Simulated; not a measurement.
Ba2HN (R-3m), two-dimensional strain map

Theory: DFT LDA, scalar-relativistic, plane waves, PAW. Settings: plane waves to 420 eV, k-mesh 9×9×9 (Γ-centred), Gaussian smearing 0.05 eV. No spin polarisation. Energies are free energies at this smearing, counted from the undisturbed cell; pressure is positive in compression.

Reference structure (relaxed at this level):

```
Ba H N
1.0
     1.95263    1.12735    6.73422
    -1.95263    1.12735    6.73422
     0.00000   -2.25470    6.73422
Ba H N
2 1 1
Direct
  0.24024 0.24024 0.24024
  0.75976 0.75976 0.75976
  0.00000 0.00000 0.00000
  0.50000 0.50000 0.50000
```

The cell is strained by p along both x and y and by q along z, fractional coordinates fixed. Points are written (p, q).

Energy above the undisturbed cell in meV/atom (a dash: not computed):

```
 p \ q  -0.030  -0.015  0.000  0.015  0.030
-0.030    32.9       ?   15.2   11.7   11.8
-0.015    15.4     7.9    3.7      ?      –
 0.000       –       –    0.0      –      –
```

Q: Fill in the withheld energies.

A: (-0.030, -0.015): 22.2; (-0.015, 0.015): 2.9.

Time and hardware: 10 of the runs behind this (LDA single point; inputs of 4 atoms) took 8.4 to 9 s of wall time each (median 8.6 s), on one thread (processor not recorded). The program was a development build.
